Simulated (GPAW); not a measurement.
The system is Te2Mo.

```
Te Mo
1.0
     3.51820    0.00000    0.00000
    -1.75910    3.04685    0.00000
     0.00000    0.00000   13.97360
Te Mo
4 2
Direct
  0.66667 0.33333 0.37900
  0.33333 0.66667 0.87900
  0.66667 0.33333 0.12100
  0.33333 0.66667 0.62100
  0.66667 0.33333 0.75000
  0.33333 0.66667 0.25000
```

* Program: GPAW 26.7.0
* Task: relaxation of cell and atoms
* Functional: revPBE
* Dispersion: D3(BJ)
* Potentials or basis: the program's PAW data sets (release 1.2.1) made for this functional
* Cutoff: 600 eV
* Basis: pw
* k mesh: 5 × 5 × 2
* Occupations: fermi-dirac, width 0.05 eV
* Spin: no spin polarisation

At the start: pressure -2.7 GPa; volume 24.96 Å³/atom.

Question: How do energy, volume and symmetry change on relaxing?

Answer: Over 22 steps the energy falls by 24.6 meV/atom and the volume is 23.00 Å³/atom (-7.9 %); space group P6_3/mmc (No. 194, to 0.05 Å).

The path:
```csv
step,energy change (eV),largest force (eV/Å),pressure (GPa),volume (Å³)
1,0.0000,0.1560,-2.68,149.79
2,-0.0061,0.1612,-2.58,149.48
3,-0.0177,0.1697,-2.39,148.87
4,-0.0334,0.1779,-2.12,147.99
5,-0.0518,0.1813,-1.81,146.88
6,-0.0711,0.1744,-1.48,145.59
7,-0.0896,0.1540,-1.14,144.16
8,-0.1058,0.1195,-0.82,142.66
9,-0.1197,0.0700,-0.48,140.97
10,-0.1294,0.0152,-0.09,139.14
11,-0.1339,0.0291,0.38,137.31
12,-0.1336,0.0557,0.90,135.69
13,-0.1341,0.0538,0.88,135.74
14,-0.1352,0.0502,0.84,135.83
15,-0.1368,0.0450,0.79,135.96
16,-0.1387,0.0387,0.72,136.14
17,-0.1407,0.0315,0.64,136.35
18,-0.1427,0.0240,0.54,136.60
19,-0.1445,0.0165,0.43,136.87
20,-0.1462,0.0087,0.29,137.21
21,-0.1474,0.0012,0.12,137.59
22,-0.1478,0.0057,-0.07,138.02
```

Final structure:
```xyz
6
Lattice="3.4568 0.0000 0.0000 -1.7284 2.9937 0.0000 0.0000 0.0000 13.3373" Properties=species:S:1:pos:R:3 pbc="T T T"
Te    1.7284    0.9979    5.1550
Te    0.0000    1.9958   11.8237
Te    1.7284    0.9979    1.5137
Te    0.0000    1.9958    8.1823
Mo    1.7284    0.9979   10.0030
Mo    0.0000    1.9958    3.3343
```

Caveat: the k mesh is coarse; the real-space grid changes only in steps as the cell moves.

The revPBE+D3(BJ) cell relaxation behind this (6 atoms in its input) took 11 min of wall time on one thread of Arm Neoverse V2. The host was shared, so the time is rough.
